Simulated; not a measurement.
Input of a run:

File input.yaml:

```yaml
crystal:
  lattice:
    - [2.97732247, 0.0, 0.0]
    - [0.0, 2.97732247, 0.0]
    - [0.0, 0.0, 2.97732247]
  atoms:
    - { symbol: Rh, position: [0.5, 0.5, 0.5] }
    - { symbol: Al, position: [0.0, 0.0, 0.0] }
kpoints:
  mp_grid: { grid: [9, 9, 9] }
  band_path:
    path:
      - [0.0, 0.0, 0.0]
      - [0.0, 0.5, 0.0]
      - [0.5, 0.5, 0.0]
      - [0.0, 0.0, 0.0]
      - [0.5, 0.5, 0.5]
      - [0.0, 0.5, 0.0]
    npoints: 12
scf:
  occupations: { method: fermi_dirac, width: 0.05 }
hamiltonian:
  xc: pbesol
  pseudopotentials: { kind: all_electron, datasets: crystal }
output:
  forces: true
  stress: true
  eigenvalues: true
```

Potentials or basis: all-electron PAW datasets made for the crystal.

The run is started by

```bash
$ dft run input.yaml --threads 1 --pin off --max-ram 3072MiB --backend cpu --events-out ev --progress --plain --runs-dir out
```

Question: What does it give for the band gap along the path?

Answer: None (metal or under the smearing width).

Question: What does it give for the pressure?

Answer: -1.2 GPa.

Levels at the corners of the path, in eV from the Fermi level:
```tsv
point	band 4	band 5	band 6	band 7	band 8	band 9
Γ	-1.64	-1.64	-1.64	5.10	5.10	5.10
X	-3.15	-3.15	-1.43	0.36	6.72	10.01
M	-2.79	-2.49	-2.49	-0.47	3.53	4.49
Γ	-1.64	-1.64	-1.64	5.10	5.10	5.10
R	-0.40	-0.40	1.84	2.90	2.90	2.90
X	-3.15	-3.15	-1.43	0.36	6.72	10.01
```

The PBEsol band structure behind this (2 atoms in its input) needed 26 s of wall time on one thread of Intel Xeon at 2.5 GHz (Skylake/Cascade Lake), with a peak memory of 0.42 GiB. The host was shared with other jobs. The program was a development build.
